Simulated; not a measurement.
# GdSF (P4/nmm): equation of state

An exercise on one series of results from a longer session: the logs are not shown, and one member is left open.

Method: DFT HSE06, scalar-relativistic, plane waves, PAW.

### The starting structure

It takes space group P4/nmm (No. 129, tetragonal). The conventional cell has a = 3.832 Å, b = 3.832 Å, c = 6.885 Å, α = 90.00°, β = 90.00°, γ = 90.00°. Gd (site symmetry 4mm) is surrounded by 4 F at 2.49 Å and 5 S at 2.84 to 2.85 Å. S (site symmetry 4mm) has 5 Gd at 2.84 to 2.85 Å as nearest neighbours. Around F (site symmetry -4m2) lie 4 Gd at 2.49 Å.

Structure file:

```cif
data_structure
_symmetry_space_group_name_H-M 'P 1'
_symmetry_Int_Tables_number 1
_cell_length_a 3.8324
_cell_length_b 3.8324
_cell_length_c 6.8847
_cell_angle_alpha 90.000
_cell_angle_beta 90.000
_cell_angle_gamma 90.000
_cell_volume 101.12
loop_
_atom_site_label
_atom_site_type_symbol
_atom_site_fract_x
_atom_site_fract_y
_atom_site_fract_z
_atom_site_occupancy
Gd1 Gd 0.50000 0.00000 0.23060 1
Gd2 Gd 0.00000 0.50000 0.76940 1
S1 S 0.50000 0.00000 0.64439 1
S2 S 0.00000 0.50000 0.35561 1
F1 F 0.00000 0.00000 0.00000 1
F2 F 0.50000 0.50000 0.00000 1
```

An earlier run at HSE06 left this cell at 16.853 Å³/atom and 0.00 GPa (4×4×4 mesh).

Volume factors to run: 0.980, 1.020, 0.960, 1.040.

The first run:

The input, input.yaml:

```yaml
crystal:
  lattice:
    - [3.8066721985, 0.0, 0.0]
    - [0.0, 3.8066721985, 0.0]
    - [0.0, 0.0, 6.83848567]
  atoms:
    - { symbol: Gd, position: [0.5, 0.0, 0.230604099], spin: 7.63 }
    - { symbol: Gd, position: [0.0, 0.5, 0.769395901], spin: 7.63 }
    - { symbol: S, position: [0.5, 0.0, 0.6443910691] }
    - { symbol: S, position: [0.0, 0.5, 0.3556089309] }
    - { symbol: F, position: [0.0, 0.0, 0.0] }
    - { symbol: F, position: [0.5, 0.5, 0.0] }
basis:
  ecutwfc: 420
  ecutrho_ratio: 4
kpoints:
  mp_grid: { grid: [4, 4, 4] }
hamiltonian:
  xc: pbe
  hubbard:
    sites:
      - { species: Gd, l: f, u_eff: 6.0, starting_ns: start.occupation_matrices }
    ns_hold: { iters: 6 }
scf:
  occupations: { method: gaussian, width: 0.05 }
  lower_state_search: "off"
output:
  forces: true
  stress: true
  eigenvalues: true
  populations: true
  hubbard: { sites: [{ species: Gd, l: f }] }
magnetization:
  spin_polarized: true
```

The open shells start from the occupation matrices of the run at the neighbouring geometry (file start.occupation_matrices).

Launch:

```
$ dft run input.yaml --threads 4 --pin off --max-ram 8192MiB --backend cpu --events-out ev --progress --plain --runs-dir out
```

Steps of the session up to this table: A PBE+U start for the hybrid; At 0.980 of the relaxed volume; Volume × 1.020; Volume × 0.960; At 1.040 of the relaxed volume.

One of the session's tables, all rows but one given; the rest of the session is left out.

It belongs to the step «Energy and pressure against volume». 

| volume (Å³/atom) | energy (meV/atom) | pressure (GPa) | gap (eV) |
| --- | --- | --- | --- |
| 16.179 | 9.86 | 4.86 | 1.76 |
| 16.516 | ? | ? | ? |
| 16.853 | 0.00 | 0.00 | 1.88 |
| 17.190 | 2.24 | -2.08 | 1.93 |
| 17.527 | 8.60 | -3.94 | 1.98 |

**Question.** Estimate the row for volume (Å³/atom) = 16.516.

Worked estimate for «energy (meV/atom)». A straight line through the neighbours (16.179, 9.86) and (16.853, 0.00) gives 9.86 + (0.00 − 9.86) × (16.516 − 16.179) / (16.853 − 16.179) = 4.93; a parabola fitted to 3 rows on both sides gives 2.54.

**Answer.** energy (meV/atom): 2.39; pressure (GPa): 2.30; gap (eV): 1.82. In «energy (meV/atom)» the line misses by +2.54 and the parabola by +0.15.

Limits of these values: The program warned that the SCF threshold is loose for the stress of this hybrid run. Warnings in the runs' records: stability check not made, stress exchange threshold loose, stress scf threshold loose.

Wall time of the runs with 6 atoms in the input, where recorded: PBE+U single point (4 runs), 7 to 8.1 s each; HSE06 single point (5 runs), 80 s to 9.9 min each. They ran on 4 threads of Arm Neoverse V1. The times give a sense of scale, and aren't a controlled comparison. The hosts were shared, and the program was a development build.
